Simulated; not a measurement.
Crystal: BPO4.

```
P O B
1.0
    -2.16600    2.16600    3.32000
     2.16600   -2.16600    3.32000
     2.16600    2.16600   -3.32000
P O B
1 4 1
Cartesian
  0.0000 0.0000 0.0000
  3.2057 0.5978 -0.8698
  1.5682 1.0397 4.1898
  -1.0397 1.5682 2.4502
  0.5978 1.1263 0.8698
  0.0000 2.1660 1.6600
```

A run of the program on this cell left the log below. Logs are shortened: lines on timing, memory, paths and dates and some standing lists are left out, and cuts for length are marked.

```text
Warning: RAYON_NUM_THREADS=2 ignored (pool sized by the plan → 2); use --threads N
Engine: dft, x86_64-unknown-linux-gnu
Pseudopotentials: kind: paw
Pseudopotential: P, paw, valence charge 5, recommended cutoff 420 eV (normal), P.paw
Pseudopotential: O, paw, valence charge 6, recommended cutoff 420 eV (normal), O.paw
Pseudopotential: B, paw, valence charge 3, recommended cutoff 420 eV (normal), B.paw
Functional definition: PBE
  parameter kappa = 0.804
  parameter beta = 0.06672455060314922
  exchange = pbe_x(kappa = kappa, mu = beta*pi^2/3)
  correlation = pbe_c(beta = beta)
Crystal: 6 atoms, lattice volume = 62.304 Å³
Basis set: ecut = 420 eV, 1227 PW (Γ), exchange–correlation on 64×64×64 points (8 copies of the dense FFT grid, shifted against one another)
Bands: 22, of which v1, the nominal top of the filled ones, is band 16 counted from 1 (15 counted from 0)
Symmetry: 4 space group operations
k-points: 260 of 512 (irreducible under 1 space group operation, time reversal used)
Non-local potential: P, projectors of the file, l = 0: 2, l = 1: 2, l = 2: 2
Non-local potential: O, projectors of the file, l = 0: 2, l = 1: 2, l = 2: 1
Non-local potential: B, projectors of the file, l = 0: 2, l = 1: 2, l = 2: 1
PAW form: soft (Blöchl's): semilocal exchange-correlation on the pseudo side does not see the compensation charge
PAW one-centre angular grid: P, 110 points (default); XC on 64 Gauss nodes
PAW one-centre angular grid: O, 110 points (default); XC on 64 Gauss nodes
PAW one-centre angular grid: B, 110 points (default); XC on 64 Gauss nodes
Initial density: superposition of atomic densities (neutral atoms: chi_scale 0, normalization atom), corrected by the library's trained network
Initial wavefunctions: pseudopotential atomic-orbital guess
Functional: x = pbe(κ = 0.804, μ = 0.2195149727645171), c = pbe(β = 0.06672455060314922)
SCF iter   1: F=—  HF=-3185.025103 eV  |F-HF|=—  |Δ(HF+E_count)|=         —  Δρ=1.73e-3  dr2=5.34e-4  ethr=1.77e-3  ⟨swp⟩=5.3  Hψ=28678  notcnv=0  defer=926
preconditioner: auto → none  [insulator: Δε(μ)=7.491 eV  Ē_g=18.170 eV  n_scr=14 (ndim 8)  ℏωp=26.6 eV  f_vac=0.129  ε∞_Penn≈3.1]
SCF iter   2: F=—  HF=-3185.027658 eV  |F-HF|=—  |Δ(HF+E_count)|=   2.56e-3  Δρ=1.19e-3  dr2=5.13e-4  ethr=1.67e-6  ⟨swp⟩=3.1  Hψ=15369  notcnv=0  defer=1039
SCF iter   3: F=—  HF=-3185.027812 eV  |F-HF|=—  |Δ(HF+E_count)|=   1.54e-4  Δρ=6.61e-4  dr2=6.25e-5  ethr=1.60e-6  ⟨swp⟩=2.1  Hψ=8412  notcnv=0  defer=1039
SCF iter   4: F=—  HF=-3185.028069 eV  |F-HF|=—  |Δ(HF+E_count)|=   2.57e-4  Δρ=2.02e-4  dr2=2.83e-5  ethr=1.95e-7  ⟨swp⟩=2.0  Hψ=9959  notcnv=0  defer=1034
[... 26 lines left out ...]
  E_smearing   = -0.000000  (= −TS)
  E_closure    = 0.000000  (closes the sum)
  Σ components = -3185.028058   (vs F -3185.028058, Δ=0.00e0)
--- Band table (eV; the first three rows and the last of 260) ---
  k-point 0: bands = ["-18.1770", "-14.8044", "-14.8044", "-14.6047", "-7.9449", "-4.1281", "-4.1281", "-3.4324", "-0.2876", "0.7452", "1.3988", "1.8289", "1.8289", "2.0048", "2.8303", "2.8303", "10.5457", "11.5573", "13.6043", "13.6043", "14.9912", "17.5205"]
  k-point 1: bands = ["-18.0812", "-14.9816", "-14.8215", "-14.6319", "-7.7447", "-4.2912", "-3.9950", "-3.2773", "-0.3847", "0.8362", "1.3446", "1.6629", "1.8031", "1.9019", "2.8340", "2.8521", "10.9383", "11.7679", "13.4014", "13.6080", "14.9584", "17.0015"]
  k-point 2: bands = ["-17.8054", "-15.4311", "-14.8589", "-14.7087", "-7.2184", "-4.6409", "-3.6455", "-2.9899", "-0.5982", "0.8321", "1.0413", "1.2381", "1.7189", "2.1376", "2.8303", "2.9145", "11.8024", "12.2099", "12.9985", "13.7857", "14.9747", "16.5715"]
  k-point 259: bands = ["-17.0658", "-16.3945", "-14.9130", "-14.9130", "-5.3723", "-5.0483", "-3.1544", "-3.1544", "0.0494", "0.2703", "0.6792", "0.6792", "0.9676", "0.9965", "3.0519", "3.0519", "12.6180", "12.6180", "13.0772", "13.1225", "15.7047", "17.1465"]
--- Dielectric response (ions clamped): 2 representative field directions + reference, on 260 of 512 k-points (Σ response iterations 16) ---
  k mesh reduced under 1 symmetry operation, with k and −k counted as one. Each operation leaves every solved perturbation unchanged. A smaller set is not considered because the run solves the response to a homogeneous field
  ε∞ (high-frequency dielectric tensor):
        2.628673     0.000001     0.000000
       -0.000001     2.628673     0.000000
        0.000000     0.000000     2.671120
  Born effective charges Z* (e; rows j = field, columns β = displacement):
    site 0:
         3.69443   -0.49319    0.00000
         0.49319    3.69443   -0.00000
         0.00000    0.00000    3.82220
    site 1:
        -2.14656   -0.03107   -0.93629
         0.01307   -1.06774   -0.00991
        -0.90108   -0.02350   -1.65703
    site 2:
        -1.06774   -0.01307   -0.00991
         0.03107   -2.14656    0.93629
        -0.02350    0.90108   -1.65703
    site 3:
        -2.14656   -0.03107    0.93629
         0.01307   -1.06774    0.00991
         0.90108    0.02350   -1.65703
    site 4:
        -1.06774   -0.01307    0.00991
         0.03107   -2.14656   -0.93629
         0.02350   -0.90108   -1.65703
    site 5:
         2.73417    0.58148    0.00000
        -0.58148    2.73417    0.00000
         0.00000   -0.00000    2.80590
  Z* charge neutrality: 2.379e-5 e pre-enforcement
  k-mesh period / interband length: 36.1 Å / 1.03 Å = 35.10 at k = (0.0000, 0.0000, 0.0000), direct gap 7.715 eV — 14 or more, which is no proof of convergence
```

Question: Write the input and the command behind it.

Answer: Born charges and dielectric tensor with PBE, no spin polarisation. The files as run (others can give the same):

input.yaml
```yaml
crystal:
  lattice:
    - [-2.166, 2.166, 3.32]
    - [2.166, -2.166, 3.32]
    - [2.166, 2.166, -3.32]
  atoms:
    - { symbol: P, position: [0.0, 0.0, 0.0] }
    - { symbol: O, position: [0.007, 0.609, 0.878] }
    - { symbol: O, position: [0.871, 0.993, 0.602] }
    - { symbol: O, position: [0.731, 0.129, 0.122] }
    - { symbol: O, position: [0.391, 0.269, 0.398] }
    - { symbol: B, position: [0.75, 0.25, 0.5] }
hamiltonian:
  xc: pbe
  pseudopotentials: { kind: paw }
kpoints:
  mp_grid: { grid: [8, 8, 8] }
scf:
  occupations: { method: fixed }
output:
  eigenvalues: true
dielectric:
  method: response
```

Potentials or basis: built-in PAW.
Run with:
```console
$ dft run input.yaml --threads 2 --pin off --max-ram 5632MiB --backend cpu --events-out ev --progress --plain --runs-dir out
```

Timing: the run behind this (6 atoms in its input) needed 3.1 min on 2 threads of Intel Xeon at 2.5 GHz (Skylake/Cascade Lake), with a peak memory of 1.3 GiB. The host was shared, and the program was a development build.
